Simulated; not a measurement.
Crystal: SrMn2As2.

```xyz
5
Lattice="4.0763 0.0000 0.0000 -2.0382 3.5302 0.0000 0.0000 0.0000 7.3515" Properties=species:S:1:pos:R:3 pbc="T T T"
Sr    0.0000    0.0000    0.0000
As    0.0000    2.3535    2.0734
As    2.0382    1.1767    5.2780
Mn    0.0000    2.3535    4.5014
Mn    2.0382    1.1767    2.8500
```

The cell is a database's computed one.

| Quantity | Value |
| --- | --- |
| Program | unnamed code |
| Task | relaxation of cell and atoms |
| Functional | PBEsol |
| Dispersion | D3(BJ) |
| Potentials or basis | built-in PAW |
| Cutoff | 420 eV (not typed: the program's choice for these potentials) |
| k mesh | 8 × 8 × 4 |
| Occupations | fermi-dirac, width 0.05 eV |
| Spin | collinear spin, ferromagnetic start |
| Starting moments | [0.0, 0.0, 0.0, 4.0, 4.0] μB |

At the start: volume 21.16 Å³/atom.

Question: Where does the relaxation end?

Answer: It ends after 7 steps and the volume is 18.73 Å³/atom (-11.5 %); space group P-3m1 (No. 164, to 0.05 Å); moment 4.35 μB per cell.

The path:
```csv
step,energy change (eV),largest force (eV/Å),volume (Å³)
1,0.0000,0.3206,105.79
2,-0.2593,0.6628,95.30
3,-0.2896,0.5026,92.25
4,-0.3126,0.0560,93.97
5,-0.3132,0.0414,93.70
6,-0.3133,0.0023,93.64
7,-0.3119,0.0022,93.64
```

Final structure:
```
Sr As Mn
1.0
     3.88158    0.00000    0.00000
    -1.94079    3.36155    0.00000
     0.00000    0.00000    7.17670
Sr As Mn
1 2 2
Direct
  0.00000 0.00000 0.00000
  0.33333 0.66667 0.28198
  0.66667 0.33333 0.71802
  0.33333 0.66667 0.60830
  0.66667 0.33333 0.39170
```

Caveat: the plane-wave basis is chosen anew once the cell has moved, so the energies of steps on either side of that aren't comparable; only a ferromagnetic start was run, and an antiferromagnetic order may lie lower in energy; the PAW data sets come from PBE, with cores solved anew for the run's functional, which leaves a small shift of forces and pressure.

Timing: the PBEsol+D3(BJ) cell relaxation behind this (5 atoms in its input) took 26 s (wall time) on 2 threads of AMD EPYC 9R45 (Zen 5), with a peak memory of 0.65 GiB. Command: `dft run input.yaml --threads 2 --pin off --max-ram 5632MiB --backend cpu --events-out ev --progress --plain --runs-dir out`. The host was shared with other jobs. The program was a development build.
